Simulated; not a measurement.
WO3:

```
W O
1.0
     5.30310    0.00000    0.00000
     0.00000    5.30310    0.00000
     0.00000    0.00000    3.93480
W O
2 6
Direct
  0.00000 0.50000 0.06640
  0.50000 0.00000 0.93360
  0.00000 0.50000 0.50600
  0.50000 0.00000 0.49400
  0.25000 0.25000 0.00000
  0.75000 0.25000 0.00000
  0.75000 0.75000 0.00000
  0.25000 0.75000 0.00000
```

Base run:

* Program: an electronic-structure code
* Functional: BLYP
* Potentials or basis: built-in PAW
* Cutoff: 420 eV (not typed: the program's choice for these potentials)
* k mesh: 4 × 4 × 5
* Occupations: fermi-dirac, width 0.05 eV
* Spin: no spin polarisation

Its results: band gap on the k mesh 0.68 eV, indirect (least direct gap 0.69 eV); pressure 12.4 GPa; largest force 1.371 eV/Å.

Question: The run is repeated on the same cell with these changes: functional from BLYP to r2SCAN; cutoff from 420 eV (not typed: the program's choice for these potentials) to 500 eV (not typed: the program's choice for these potentials). What comes out?

Answer: Band gap on the k mesh 0.94 eV, indirect (least direct gap 0.95 eV); pressure 2.0 GPa; largest force 0.519 eV/Å.

r2SCAN gives the wider gap, since meta-GGAs in the generalised Kohn-Sham scheme recover part of the derivative discontinuity.

Caveats: spin-orbit coupling is left out, which moves the levels of the heavy elements; the cell was measured hot, at 1200 K; the PAW data sets come from PBE, with cores solved anew for the run's functional, which leaves a small shift of forces and pressure; forces of over 1 eV/Å show positions far from the minimum, so gaps and moduli don't describe the material at rest (some runs).

Wall time of the runs with 8 atoms in the input: BLYP band structure, 4.4 s; r2SCAN band structure, 12 s. They ran on 4 threads of Arm Neoverse V2. Launch command: `dft run input.yaml --threads 4 --pin off --max-ram 11264MiB --backend cpu --events-out ev --progress --plain --runs-dir out`. The times give a sense of scale, and aren't a controlled comparison. The hosts were shared with other jobs. The program was a development build.
